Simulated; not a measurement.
Elastic constants of CuI (P6_3mc), step by step

```
Cu I
1.0
     4.18788    0.00000    0.00000
    -2.09394    3.62681    0.00000
     0.00000    0.00000    6.89487
Cu I
2 2
Direct
  0.33333 0.66667 0.00620
  0.66667 0.33333 0.50620
  0.33333 0.66667 0.37880
  0.66667 0.33333 0.87880
```

Computed, not measured; unless marked otherwise by PBEsol, all-electron LAPW, scalar-relativistic. k mesh 6×6×4, strains of ±0.008, fixed occupations, basis error target 0.5 meV/atom. The cell was relaxed by PAW under this functional, which moved its volume by -8 % from the database entry's.

The cell is hexagonal and carries a residual pressure of 0.03 GPa at this level. Each strain component that symmetry leaves independent is applied at ±0.008, the ions relax wherever a strain frees them, and the stress (tension positive, GPa) is read. Shears are engineering strains, γ = 2ε.

```csv
strain,size,σxx,σyy,σzz,σyz,σxz,σxy
xx,-0.008,-0.6052,-0.3485,-0.3080,0.0000,0.0000,0.0000
xx,+0.008,0.5469,0.2924,0.2134,0.0000,0.0000,0.0000
zz,-0.008,-0.2892,-0.2892,-0.7564,0.0000,0.0000,0.0000
zz,+0.008,0.2319,0.2319,0.6523,0.0000,0.0000,0.0000
yz,-0.008,-0.0206,-0.0191,-0.0397,-0.1104,0.0000,0.0000
yz,+0.008,-0.0206,-0.0191,-0.0397,0.1104,0.0000,0.0000
```

A central difference gives one constant, for example C11 ≈ (0.5469 − (-0.6052))/(0.016) = 72.0 GPa; the program then imposes the crystal's symmetry on the whole matrix.

(1) What are the independent elastic constants?

(2) Is the crystal stable against homogeneous strain?

(3) What moduli does a random aggregate of grains have?

(4) With the density of 6.040 g/cm³, how fast does sound travel, and what Debye temperature follows?

(5) How far do the constants move if PAW replaces LAPW in the same cell?

(6) How do the constants change if the ions are clamped to the homogeneous strain?

Results:

(1) C11 = 72.0, C12 = 40.1, C13 = 32.6, C33 = 88.0, C44 = 13.8 GPa.

(2) The least eigenvalue of the 6×6 matrix is 13.8 GPa, so yes.

(3) Voigt and Reuss bounds: B from 49.1 to 49.2 and G from 16.2 to 17.2 GPa; their means are B = 49.1 and G = 16.7 GPa. Then E = 9BG/(3B + G) = 45.0 GPa, ν = (3B − 2G)/(6B + 2G) = 0.347 and B/G = 2.94, on the ductile side of Pugh's 1.75 (a rule of thumb, made for metals; it doesn't predict ductility here).

(4) 

| direction | slow (m/s) | middle (m/s) | fast (m/s) |
| --- | --- | --- | --- |
| x | 1512 | 1626 | 3453 |
| y | 1512 | 1626 | 3453 |
| z | 1512 | 1512 | 3818 |

The mean of v⁻³ over directions and branches gives v_m = 1858 m/s and θ_D = (ħ/k_B) v_m (6π²n)^(1/3) = 186 K, n being atoms per volume. Young's modulus spans 39 to 69 GPa over directions, and the universal anisotropy index is 0.29.

(5) 

| constant | LAPW (GPa) | PAW (GPa) | difference |
| --- | --- | --- | --- |
| C11 | 72.0 | 72.0 | 0.0 |
| C12 | 40.1 | 40.1 | 0.0 |
| C13 | 32.6 | 32.6 | 0.0 |
| C33 | 88.0 | 88.1 | 0.1 |
| C44 | 13.8 | 13.8 | 0.0 |

(6) Clamped values, with the change against relaxed ions: C11 = 95.0 (+23.0), C12 = 31.1 (-8.9), C13 = 19.8 (-12.8), C33 = 111.6 (+23.6), C44 = 20.4 (+6.6) GPa.

Keep in mind: constants at zero field, no piezoelectric stiffening; the frozen-core PAW files of the compared runs were fitted under PBE, their cores solved anew for this functional.

Run times: 3 timed runs behind this (PBEsol elastic-constant; inputs of 4 atoms) took 3.9 to 26 min of wall time each, on 2 threads of Intel Xeon Platinum 8259CL (Skylake/Cascade Lake). Launch command: `dft run input.yaml --threads 2 --pin off --max-ram 5120MiB --backend cpu --events-out ev --progress --plain --runs-dir out`. The hosts were shared, so the times are rough. The program was a development build.
